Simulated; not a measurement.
# SnS: stress in a strained cell

Aim: deform SnS (equal xx and yy strain of -1 %) and compute stress, forces and field gradients with LAPW, PAW and all-electron datasets made for the crystal.

Method: DFT PBEsol, scalar-relativistic.

### 1 The system as given

The structure is cubic, space group Fm-3m (No. 225). The conventional cell has a = 5.800 Å, b = 5.800 Å, c = 5.800 Å, α = 90.00°, β = 90.00°, γ = 90.00°. Sn (site symmetry m-3m) has 6 S at 2.90 Å as nearest neighbours. Around S (site symmetry m-3m) lie 6 Sn at 2.90 Å.

Structure file:

```
CELL_PARAMETERS angstrom
0.00000 2.90000 2.90000
2.90000 0.00000 2.90000
2.90000 2.90000 0.00000
ATOMIC_POSITIONS crystal
Sn 0.50000 0.50000 0.50000
S 0.00000 0.00000 0.00000
```

Atoms are numbered in the order of the input: Sn1, S2.

### 2 After the deformation

Space group Fm-3m before, I4/mmm after.

### 3 LAPW, all electrons

File input.yaml:

```yaml
crystal:
  lattice:
    - [0.0, 2.871, 2.9]
    - [2.871, 0.0, 2.9]
    - [2.871, 2.871, 0.0]
  atoms:
    - { symbol: Sn, position: [0.5, 0.5, 0.5] }
    - { symbol: S, position: [0.0, 0.0, 0.0] }
kpoints:
  mp_grid: { grid: [9, 9, 9] }
  band_path:
    path:
      - [0.0, 0.0, 0.0]
      - [0.0, 0.5, 0.5]
      - [0.25, 0.75, 0.5]
      - [0.0, 0.5, 0.0]
      - [0.0, 0.0, 0.0]
      - [0.5, 0.5, 0.0]
      - [0.3725125, 0.6274875, 0.0]
      - [-0.3725125, 0.3725125, 0.0]
      - [0.0, 0.0, 0.0]
    npoints: 5
scf:
  occupations: { method: fermi_dirac, width: 0.03 }
hamiltonian:
  xc: pbesol
  pseudopotentials: { kind: all_electron, lapw: { basis_error: 0.0005 } }
output:
  forces: true
  stress: true
  eigenvalues: true
```

On the command line:

```bash
dft run input.yaml --threads 1 --pin off --max-ram 3072MiB --backend cpu --events-out ev --progress --plain --runs-dir out
```

Output (excerpt; [...] marks lines left out):

```text
LAPW: plane waves up to 7.255 Å⁻¹, error target 5.0e-4 eV per atom; small_component_spin mean_spin; S in spheres of 1.279 Å, 14 of its electrons in bands, Dirac shells []; Sn in spheres of 1.592 Å, 22 of its electrons in bands, Dirac shells []
[...]
Pseudopotentials: kind: all_electron
Pseudopotential: Sn, LAPW, valence charge 22, Koelling and Harmon's equation, gaussian nucleus
Pseudopotential: S, LAPW, valence charge 14, Koelling and Harmon's equation, gaussian nucleus
Functional definition: PBEsol
[...]
Crystal: 2 atoms, lattice volume = 47.807 Å³
Basis set: ecut = 200.55449613881828 eV, 331 PW (Γ), exchange–correlation at level 2
Bands: 22, of which v1, the nominal top of the filled ones, is band 18 counted from 1 (17 counted from 0)
Symmetry: 16 space group operations
Space group: I4/mmm (ITA 139), of the structure as read, at distance tolerance 3.6e-5 Å
k-points: 75 of 729
[...]
SCF iter   1: F=—  HF=-178861.716766 eV  |F-HF|=—  |Δ(HF+E_count)|=         —  Δρ=2.84e-2  dr2=8.20e-1  ethr=2.28e-3  ⟨swp⟩=2.0  Hψ=10843  notcnv=0
[...]
SCF iter   7: F=-178861.430646 eV  HF=-178861.430646 eV  |F-HF|=2.94e-9  |Δ(HF+E_count)|=   4.99e-8  Δρ=3.50e-6  dr2=5.92e-9  ethr=1.22e-9  ⟨swp⟩=2.0  Hψ=4951  notcnv=0
[...]
NSCF: frozen V_eff on 41 k-points
SCF converged after 7 iterations
Free energy (F): -178861.430646 eV
[...]
E sigma→0 (E₀):  -178861.430645 eV
Entropy (-TS):   -0.000001 eV (-0.001 meV/atom)
Fermi energy:    11.078437 eV
[...]
--- Forces (eV/Å), atoms counted from 1 ---
  atom   1  Sn    -0.00000000     0.00000000     0.00000000
  atom   2  S      0.00000000     0.00000000     0.00000000
[...]
--- Stress (GPa, compression-positive) ---
       -0.092319       0.000000      -0.000000
        0.000000      -0.092319      -0.000000
       -0.000000      -0.000000      -1.399128
  P = ⅓ Tr σ = -0.5279 GPa (-5.279 kbar)
--- Band table (eV; the first three rows and the last of 75) ---
  k-point 0: bands = ["-194.6412", "-139.7019", "-139.7018", "-139.7018", "-118.5393", "-74.3785", "-74.3741", "-74.3741", "-10.7016", "-10.7016", "-10.7000", "-10.6977", "-10.6940", "-3.3125", "6.0692", "8.1653", "8.1653", "8.2561", "15.5625", "15.8035", "15.8035", "16.6141"]
[...]
```

Wall time 22 s (1 thread of Intel Xeon Platinum 8175M at 2.50GHz (Skylake/Cascade Lake), shared host); peak memory 0.41 GiB.

This run gives: pressure -0.53 GPa; gap 0.35 eV, direct, on the line S–S0.

### 4 Frozen-core PAW

File input.yaml:

```yaml
crystal:
  lattice:
    - [0.0, 2.871, 2.9]
    - [2.871, 0.0, 2.9]
    - [2.871, 2.871, 0.0]
  atoms:
    - { symbol: Sn, position: [0.5, 0.5, 0.5] }
    - { symbol: S, position: [0.0, 0.0, 0.0] }
kpoints:
  mp_grid: { grid: [9, 9, 9] }
scf:
  occupations: { method: fermi_dirac, width: 0.03 }
hamiltonian:
  xc: pbesol
  pseudopotentials: { kind: paw }
output:
  forces: true
  stress: true
  eigenvalues: true
  efg: { contact_densities: true }
```

On the command line:

```bash
dft run input.yaml --threads 1 --pin off --max-ram 3072MiB --backend cpu --events-out ev --progress --plain --runs-dir out
```

Output (excerpt; [...] marks lines left out):

```text
Sn: output.efg is read without spin–orbit coupling, which moves field gradients at and beside such atoms by some per cent and up to a factor of two; PAW files take it under magnetization.noncollinear and magnetization.spin_orbit
[...]
Pseudopotentials: kind: paw
Pseudopotential: Sn, paw, valence charge 14, recommended cutoff 420 eV (normal)
Pseudopotential: S, paw, valence charge 6, recommended cutoff 420 eV (normal)
[... 1 set-up line as earlier in the session ...]
[...]
Crystal: 2 atoms, lattice volume = 47.807 Å³
Basis set: ecut = 420 eV, 941 PW (Γ), exchange–correlation on 60×60×60 points (8 copies of the dense FFT grid, shifted against one another)
Bands: 14, of which v1, the nominal top of the filled ones, is band 10 counted from 1 (9 counted from 0)
[... 2 set-up lines as earlier in the session ...]
k-points: 75 of 729
[...]
--- Forces (eV/Å), atoms counted from 1 ---
  atom   1  Sn     0.00000000     0.00000000    -0.00000000
  atom   2  S      0.00000000     0.00000000    -0.00000000
[...]
--- Stress (GPa, compression-positive) ---
       -0.098645       0.000000      -0.000000
        0.000000      -0.098645      -0.000000
       -0.000000      -0.000000      -1.406265
  P = ⅓ Tr σ = -0.5345 GPa (-5.345 kbar)
--- PAW observables at the nuclei: V_zz in 10²¹ V/m², potentials from the cell's mean, atoms counted from 1 ---
  atom   1  Sn V_zz =    +1.394226   η = 0.0000   by run symmetry: allowed
            electrostatic potential = -8171.447515 V   contact ρ = 1234704.898537 e/Å³
  atom   2  S  V_zz =    +0.082838   η = 0.0000   by run symmetry: allowed
            electrostatic potential = -1635.203307 V   contact ρ = 19705.176389 e/Å³
--- Band table (eV; the first three rows and the last of 75) ---
  k-point 0: bands = ["-12.7254", "-12.7254", "-12.7235", "-12.7216", "-12.7174", "-5.3358", "4.0453", "6.1427", "6.1427", "6.2334", "13.5389", "13.7801", "13.7801", "14.5910"]
[...]
```

Run time: 5.8 s. Hardware: 1 thread of Intel Xeon Platinum 8175M at 2.50GHz (Skylake/Cascade Lake), shared host; peak memory 0.46 GiB.

Result: pressure -0.53 GPa; gap on the k mesh 0.59 eV (an odd mesh misses the zone boundary); Vzz Sn1 1.39 (η = 0.00), S2 0.08 (η = 0.00) (10²¹ V/m²).

### 5 Datasets made for this crystal

Edit input.yaml of step 4 so:

```diff
@@ -14,3 +14,3 @@
   xc: pbesol
-  pseudopotentials: { kind: paw }
+  pseudopotentials: { kind: all_electron, datasets: crystal }
 output:
```

On the command line:

```bash
dft run input.yaml --threads 1 --pin off --max-ram 3072MiB --backend cpu --events-out ev --progress --plain --runs-dir out
```

Output (excerpt; [...] marks lines left out):

```text
[...]
Sn: output.efg is read without spin–orbit coupling, which moves field gradients at and beside such atoms by some per cent and up to a factor of two; PAW files take it under magnetization.noncollinear and magnetization.spin_orbit
[...]
[... 1 set-up line as earlier in the session ...]
Pseudopotential: Sn, paw, valence charge 14, recommended cutoff 260 eV (normal), Koelling and Harmon's equation, gaussian nucleus
Pseudopotential: S, paw, valence charge 6, recommended cutoff 260 eV (normal), Koelling and Harmon's equation, gaussian nucleus
[... 1 set-up line as earlier in the session ...]
[...]
Crystal: 2 atoms, lattice volume = 47.807 Å³
Basis set: ecut = 260 eV, 459 PW (Γ), exchange–correlation on 48×48×48 points (8 copies of the dense FFT grid, shifted against one another)
Bands: 14, of which v1, the nominal top of the filled ones, is band 10 counted from 1 (9 counted from 0)
[... 1 set-up line as earlier in the session ...]
[...]
--- Forces (eV/Å), atoms counted from 1 ---
  atom   1  Sn    -0.00000000    -0.00000000    -0.00000000
  atom   2  S      0.00000000     0.00000000     0.00000000
[...]
--- Stress (GPa, compression-positive) ---
       -0.092295       0.000000      -0.000000
        0.000000      -0.092295      -0.000000
       -0.000000      -0.000000      -1.399215
  P = ⅓ Tr σ = -0.5279 GPa (-5.279 kbar)
--- PAW observables at the nuclei: V_zz in 10²¹ V/m², potentials from the cell's mean, atoms counted from 1 ---
  atom   1  Sn V_zz =    +1.434498   η = 0.0000   by run symmetry: allowed
            electrostatic potential = -8169.496958 V   contact ρ = 1234604.652229 e/Å³
  atom   2  S  V_zz =    +0.081255   η = 0.0000   by run symmetry: allowed
            electrostatic potential = -1633.771871 V   contact ρ = 19723.119549 e/Å³
--- Band table (eV; the first three rows and the last of 75) ---
  k-point 0: bands = ["-10.7014", "-10.7014", "-10.7000", "-10.6977", "-10.6942", "-3.3125", "6.0693", "8.1653", "8.1653", "8.2561", "15.5626", "15.8036"]
[...]
```

Wall time 12 s (1 thread of Intel Xeon Platinum 8175M at 2.50GHz (Skylake/Cascade Lake), shared host); peak memory 0.48 GiB.

In short: pressure -0.53 GPa; gap on the k mesh 0.59 eV (an odd mesh misses the zone boundary); Vzz Sn1 1.43 (η = 0.00), S2 0.08 (η = 0.00) (10²¹ V/m²).

### 6 Stress and forces compared

Stress (GPa, compression positive):

| method | xx | yy | zz | yz | xz | xy |
| --- | --- | --- | --- | --- | --- | --- |
| LAPW | -0.09 | -0.09 | -1.40 | 0.00 | 0.00 | 0.00 |
| PAW | -0.10 | -0.10 | -1.41 | 0.00 | 0.00 | 0.00 |
| crystal datasets | -0.09 | -0.09 | -1.40 | 0.00 | 0.00 | 0.00 |

| method | pressure (GPa) | gap on the k mesh (eV) | Vzz Sn1 (10²¹ V/m²) | Vzz S2 (10²¹ V/m²) | SCF cycles, all passes |
| --- | --- | --- | --- | --- | --- |
| LAPW | -0.53 | 0.59 | – | – | 7 |
| PAW | -0.53 | 0.59 | 1.39 | 0.08 | 6 |
| crystal datasets | -0.53 | 0.59 | 1.43 | 0.08 | 8 |

### 7 What came out

```
                                 quantity                                              value
                                 pressure  LAPW -0.53, PAW -0.53, crystal datasets -0.53 GPa
largest shear or deviatoric stress (LAPW)                                           0.87 GPa
```

What this shows: The largest part of the stress beyond the pressure is 0.87 GPa in size, in the zz component; the atoms are carried along and not relaxed. No run of the undeformed cell stands beside it, so the pressure holds what the given cell had before the change. PAW: stress within 0.01 GPa of LAPW. Crystal datasets: stress within 0.01 GPa of LAPW.
